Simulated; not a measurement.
# GdIn: strain and displacement

```
Gd In
1.0
     3.79966    0.00000    0.00000
     0.00000    3.79966    0.00000
     0.00000    0.00000    3.79966
Gd In
1 1
Direct
  0.00000 0.00000 0.00000
  0.50000 0.50000 0.50000
```

Atom numbers follow the list: Gd1, In2.

Structure from Materials Project entry mp-21005 (possibly hypothetical), not relaxed further.

Where the f shell is localised, expect the real compound to differ from this run without U.

The magnetic state is the one reached from the start moments; no search over orders was made, so it needn't be the ground state.

Spin–orbit coupling is left out, though it moves levels of the heavy atoms by tenths of an eV or more.

Level of theory: DFT, PBEsol, all-electron LAPW, scalar-relativistic.

The runs use a Γ-centred 9×9×9 k mesh, Fermi–Dirac smearing of 0.05 eV, basis error target 1 meV/atom, spin-polarised from start moments Gd1 7 μB.

The unchanged cell is at -2.36 GPa.

In a metal, stresses and small energies carry noise from the k mesh.

x, y and z are the Cartesian axes of the cell as listed; fractional coordinates follow a strain, and an engineering shear is twice the off-diagonal strain component.

Question: With this change (equal xy, yz and zx engineering shear strains of +3 %), what becomes of the energy and stress and moment?

Answer: Energy change +8 meV/atom; stress change (xx, yy, zz, yz, xz, xy) 0.17, 0.17, 0.17, -1.03, -1.03, -1.03 GPa, compression positive; moment 7.20 → 7.21 μB.

Question: With this change (z strained by -1 % at fixed volume), what becomes of the energy and stress and moment?

Answer: Energy change under 1 meV/atom; stress change (xx, yy, zz, yz, xz, xy) -0.09, -0.09, 0.19, 0.00, 0.00, 0.00 GPa, compression positive; moment 7.20 → 7.20 μB.

Question: With this change (atom 1 (Gd) moved by (0.0212, 0.0212, 0.0000) Å), what becomes of the energy and stress and forces and moment?

Answer: Energy change under 1 meV/atom; stress change (xx, yy, zz, yz, xz, xy) 0.01, 0.01, 0.01, 0.00, 0.00, 0.01 GPa, compression positive; change of the force on Gd1 (-0.059, -0.059, 0.000) eV/Å; moment 7.20 → 7.20 μB.

Question: What force constant does this one finite step give for Gd1 along its displacement (all its periodic images move with it)?

Answer: k = −ΔF·u/|u|² = 2.80 eV/Å², so the force pulls the atom back.

Run times: 4 timed runs behind this (inputs of 2 atoms) needed 51 s to 3.9 min of wall time each, on one thread of Arm Neoverse V1 (where recorded). Launch command of the longest: `dft run input.yaml --threads 1 --pin off --max-ram 3072MiB --backend cpu --events-out ev --progress --plain --runs-dir out`. Some hosts were shared with other jobs. The program was a development build.
